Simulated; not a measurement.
## InTe, one cell by several methods

```
In Te
1.0
     0.00000    3.11983    3.11983
     3.11983    0.00000    3.11983
     3.11983    3.11983    0.00000
In Te
1 1
Direct
  0.00000 0.00000 0.00000
  0.50000 0.50000 0.50000
```

Atoms are numbered in the order listed.

The conventional cell has a = 6.240 Å, b = 6.240 Å, c = 6.240 Å, α = 90.00°, β = 90.00°, γ = 90.00°. In (atom 1) is surrounded by 6 Te at 3.12 Å. Te (atom 2) is surrounded by 6 In at 3.12 Å.

The cell is the one relaxed in the Materials Project (mp-2597), not relaxed further here; entries there can be hypothetical.

Spin–orbit coupling is left out, though it moves levels of the heavy atoms by tenths of an eV or more.

All numbers are computed: DFT, r2SCAN, PAW with the program's default frozen-core files, scalar-relativistic; DFT, r2SCAN, all-electron LAPW, scalar-relativistic.

For PAW: a Γ-centred 9×9×9 k mesh, Fermi–Dirac smearing of 0.08 eV, cutoff 500 eV, no spin polarisation; the PAW files were made with PBE, and the program remakes their frozen cores for this functional. LAPW targets a basis error of 0.25 meV/atom. The runs share mesh, smearing and spin set-up. Plane-wave (PAW) pressures include the program's estimate of the Pulay term.

Stress and pressure are positive in compression.

Levels count from the Fermi level.

PAW results:

```tsv
quantity	PAW
pressure (GPa)	-0.05
highest filled level at X (eV)	-3.451
lowest empty level at X (eV)	3.027
highest filled level at K (eV)	-1.498
lowest empty level at K (eV)	4.210
highest filled level at Γ (eV)	-1.867
lowest empty level at Γ (eV)	5.457
```

Question: What does full-potential LAPW give for the same quantities?

Answer: 
```csv
quantity,LAPW
pressure (GPa),-0.04
highest filled level at X (eV),-3.453
lowest empty level at X (eV),3.025
highest filled level at K (eV),-1.498
lowest empty level at K (eV),4.210
highest filled level at Γ (eV),-1.868
lowest empty level at Γ (eV),5.457
```

Of two timed runs behind this (inputs of 2 atoms), the shorter took 25 s of wall time and the longer 33 s, on one thread (processor not recorded). The program was a development build.
